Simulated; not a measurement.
ZnNi3C:

```
Zn Ni C
1.0
     3.76625    0.00000    0.00000
     0.00000    3.76625    0.00000
     0.00000    0.00000    3.76625
Zn Ni C
1 3 1
Direct
  0.00000 0.00000 0.00000
  0.50000 0.00000 0.50000
  0.50000 0.50000 0.00000
  0.00000 0.50000 0.50000
  0.50000 0.50000 0.50000
```

The cell comes from a database or a generator and needn't be the stable form of this composition.

Base run:

```yaml
Program: an electronic-structure code
Functional: PBE
Potentials_or_basis: built-in PAW
Cutoff: "420 eV (not typed: the program's choice for these potentials)"
k_mesh: 6 × 6 × 6
Occupations: fermi-dirac, width 0.05 eV
Spin: collinear spin, ferromagnetic start
Starting_moments: "[0.0, 0.2666666667, 0.2666666667, 0.2666666667, 0.0] μB"
Fixed_moment: 0.8 μB
```

Its results: pressure 1.1 GPa; site moments Zn -0.00; Ni +0.22; C +0.07 μB.

Problem. The run is repeated on the same cell with these changes: fixed moment from 0.8 μB to 2.2 μB; moments at the start from [0.0, 0.27, 0.27, 0.27, 0.0] to [0.0, 0.73, 0.73, 0.73, 0.0]. What comes out?

Solution. Pressure 3.6 GPa; site moments Zn +0.03; Ni +0.58; C +0.18 μB.

Caveats: the total moment is fixed, so each spin has its own Fermi level; the thresholds are loose for stress.

Run times: of two timed runs behind this (PBE single point; inputs of 5 atoms), the shorter took 4.8 s of wall time and the longer 6.5 s, on 2 threads of Arm Neoverse V1. Launch command: `dft run input.yaml --threads 2 --pin off --max-ram 5632MiB --backend cpu --events-out ev --progress --plain --runs-dir out`. The hosts were shared, so the times are rough. The program was a development build.
